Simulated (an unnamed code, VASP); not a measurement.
**HfB in VASP and in the unnamed code**

```xyz
2
Lattice="0.0000 2.3100 2.3100 2.3100 0.0000 2.3100 2.3100 2.3100 0.0000" Properties=species:S:1:pos:R:3 pbc="T T T"
Hf    2.3100    2.3100    2.3100
B     0.0000    0.0000    0.0000
```

Alike in both runs: task relaxation of cell and atoms; functional RPBE; k mesh 10 × 10 × 10; occupations fermi-dirac, width 0.05 eV; no spin polarisation.

```csv
,VASP,unnamed code
version,VASP 6.6.1,unnamed code
potentials or method,"VASP PAW PBE potentials, release 64 (Hf_pv, B)",unnamed-code PAW
plane-wave cutoff (eV),600,420
valence electrons in the cell,13,29
```

VASP gave:

* gap on the k mesh at the Fermi level, each at its own relaxed structure (eV): none
* relaxed volume (Å³/atom): 14.41
* relaxed cell length with the largest relative difference (Å): 3.441
* energy change over the relaxation (meV/atom): -196

Which values does the unnamed code return?

gap on the k mesh at the Fermi level, each at its own relaxed structure (eV): none; relaxed volume (Å³/atom): 14.41; relaxed cell length with the largest relative difference (Å): 3.441; energy change over the relaxation (meV/atom): -192.

A gap of «none» marks a metal or a gap that the smearing closes. The two sets of potentials don't hold the same shells in valence.

Caveats: the volume moved by over 15 %; the PAW data sets were made with another functional, which shifts forces and pressure a little (VASP); the plane-wave basis is chosen anew once the cell has moved, so the energies of steps on either side of that aren't comparable (unnamed code); the PAW data sets come from PBE, with cores solved anew for the run's functional, which leaves a small shift of forces and pressure (unnamed code). Zero-point motion and thermal expansion aren't in these numbers. The runs have no spin-orbit coupling, so splittings on Hf are missing.

Cost of the runs:

|  | VASP | unnamed code |
| --- | --- | --- |
| wall time | not given | 5 s |
| run on | 1 core | 2 threads |
| processor | Intel Xeon Platinum 8488C (Sapphire Rapids) | Arm Neoverse V2 |
| launch command | `mpirun -np 1 vasp_std > vasp.out` | `dft run input.yaml --threads 2 --pin off --max-ram 5632MiB --backend cpu --events-out ev --progress --plain --runs-dir out` |

Each time is that of a single run on a host shared with other jobs, which can slow it. The unnamed code's time covers its whole relaxation, of 7 steps. The unnamed code was a development build.
